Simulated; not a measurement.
## MgZnO2 under changes of volume

One of the cells (12.324 Å³/atom); the others are scaled copies at fixed shape and fractional positions:

```
Zn Mg O
1.0
     3.30570    0.00000    0.00000
    -1.65285    2.86282    0.00000
     0.00000    0.00000    5.20910
Zn Mg O
1 1 2
Direct
  0.66667 0.33333 0.00318
  0.33333 0.66667 0.49674
  0.66667 0.33333 0.38934
  0.33333 0.66667 0.88273
```

The cell comes from a database or a generator and needn't be the stable form of this composition.

```yaml
Program: an electronic-structure code
Functional: PBEsol
Potentials_or_basis: all-electron LAPW, scalar-relativistic
Cutoff: 381 eV (chosen from the basis error)
Basis_error_allowed: 0.002 eV/atom
k_mesh: 9 × 9 × 5
Occupations: fermi-dirac, width 0.05 eV
Spin: no spin polarisation
```

```csv
volume (Å³/atom),energy over the lowest point (meV/atom),pressure (GPa),gap on the mesh (eV),largest force (eV/Å)
11.585,2.00,2.8,1.77,0.102
11.831,0.00,-0.1,1.72,0.124
12.078,2.23,-2.7,1.68,0.148
12.324,8.24,-5.1,1.63,0.170
12.571,17.66,-7.1,1.58,0.189
12.817,30.12,-9.0,1.54,0.206
13.064,?,?,?,?
```

Task: What does the run at 13.064 Å³/atom give?

Result: Energy over the lowest point 45.31 meV/atom; pressure -10.7 GPa; gap on the mesh 1.49 eV; largest force 0.220 eV/Å.

Worked out: A Birch-Murnaghan fit of order 3 (a polynomial in V^(-2/3)) to the other rows has its minimum at 11.82 Å³/atom with B0 = V·E''(V) = 132 GPa and B' = 4.2 at fixed shape and positions, which overstates the stiffness. It gives 45.37 meV/atom at 13.064 Å³/atom, against the run's 45.31, and -dE/dV = -10.7 GPa, against -10.7. A straight line through the other rows of the gap, of slope -2.29 eV per unit of ln V (its deformation potential), extrapolates to 1.50 eV, against the run's 1.49.

Energies are extrapolated to zero smearing.

Cost: 7 timed runs behind this (PBEsol single point; inputs of 4 atoms) took 19 to 25 s of wall time each (median 20 s), on 2 threads of Intel Xeon Platinum 8488C (Sapphire Rapids). Launch command: `dft run input.yaml --threads 2 --pin off --max-ram 6144MiB --backend cpu --events-out ev --progress --plain --runs-dir out`. The hosts were shared, so the times are rough. The program was a development build.
